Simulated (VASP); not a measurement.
Crystal: Mg3Sb2.

```
CELL_PARAMETERS angstrom
4.58200 0.00000 0.00000
-2.29100 3.96813 0.00000
0.00000 0.00000 7.24400
ATOMIC_POSITIONS crystal
Sb 0.66667 0.33333 0.76500
Sb 0.33333 0.66667 0.23500
Mg 0.00000 0.00000 0.00000
Mg 0.66667 0.33333 0.37000
Mg 0.33333 0.66667 0.63000
```

| Item | Value |
| --- | --- |
| Program | VASP 6.6.1 |
| Task | relaxation of cell and atoms |
| Functional | RPBE |
| Dispersion | D3(BJ) |
| Potentials or basis | VASP PAW PBE potentials, release 64 (Sb, Mg) |
| Cutoff | 600 eV |
| k mesh | 7 × 7 × 4 |
| Occupations | fermi-dirac, width 0.05 eV |
| Spin | no spin polarisation |

At the start: pressure -10.9 GPa; volume 26.34 Å³/atom.

How do energy, volume and symmetry change on relaxing?

Over 18 steps the energy falls by 288.1 meV/atom and the volume is 20.34 Å³/atom (-22.8 %); space group P-3m1 (No. 164, to 0.05 Å).

The path:
| step | energy change (eV) | largest force (eV/Å) | pressure (GPa) | volume (Å³) |
| --- | --- | --- | --- | --- |
| 1 | 0.0000 | 0.5260 | -10.91 | 131.71 |
| 2 | -1.1004 | 1.8412 | 3.81 | 100.40 |
| 3 | -1.1407 | 1.6260 | 0.55 | 104.35 |
| 4 | -1.3351 | 0.8736 | 0.82 | 102.34 |
| 5 | -1.4027 | 0.2204 | 1.70 | 100.07 |
| 6 | -1.4037 | 0.2077 | 1.57 | 100.32 |
| 7 | -1.4261 | 0.0925 | -1.18 | 103.42 |
| 8 | -1.4289 | 0.0187 | -0.51 | 102.62 |
| 9 | -1.4327 | 0.1245 | 0.03 | 101.89 |
| 10 | -1.4328 | 0.1328 | 0.07 | 101.83 |
| 11 | -1.4350 | 0.1104 | 0.11 | 101.72 |
| 12 | -1.4387 | 0.0489 | 0.23 | 101.38 |
| 13 | -1.4389 | 0.0787 | 0.28 | 101.27 |
| 14 | -1.4393 | 0.0569 | -0.41 | 102.09 |
| 15 | -1.4398 | 0.0657 | -0.12 | 101.75 |
| 16 | -1.4403 | 0.0178 | 0.05 | 101.57 |
| 17 | -1.4403 | 0.0179 | 0.04 | 101.58 |
| 18 | -1.4403 | 0.0080 | -0.03 | 101.68 |

Final structure:
```
Sb Mg
1.0
     4.29836    0.00000    0.00000
    -2.14918    3.72249    0.00000
     0.00000    0.00000    6.35459
Sb Mg
2 3
Direct
  0.66667 0.33333 0.79561
  0.33333 0.66667 0.20439
  0.00000 0.00000 0.00000
  0.66667 0.33333 0.36136
  0.33333 0.66667 0.63864
```

Caveat: the volume moved by over 15 % at a fixed basis, so the end points are rough; the PAW data sets were made with another functional, which shifts forces and pressure a little; the volume moved by -23 % from the deposited cell, more than functionals usually miss; pairwise dispersion overbinds metals, which lowers pressure and volume.

The RPBE+D3(BJ) cell relaxation behind this (5 atoms in its input) took 7.1 min of wall time on one MPI rank of Intel Xeon Platinum 8559C (Emerald Rapids). The command was `mpirun -np 1 vasp_std > vasp.out`. The host was shared with other jobs.
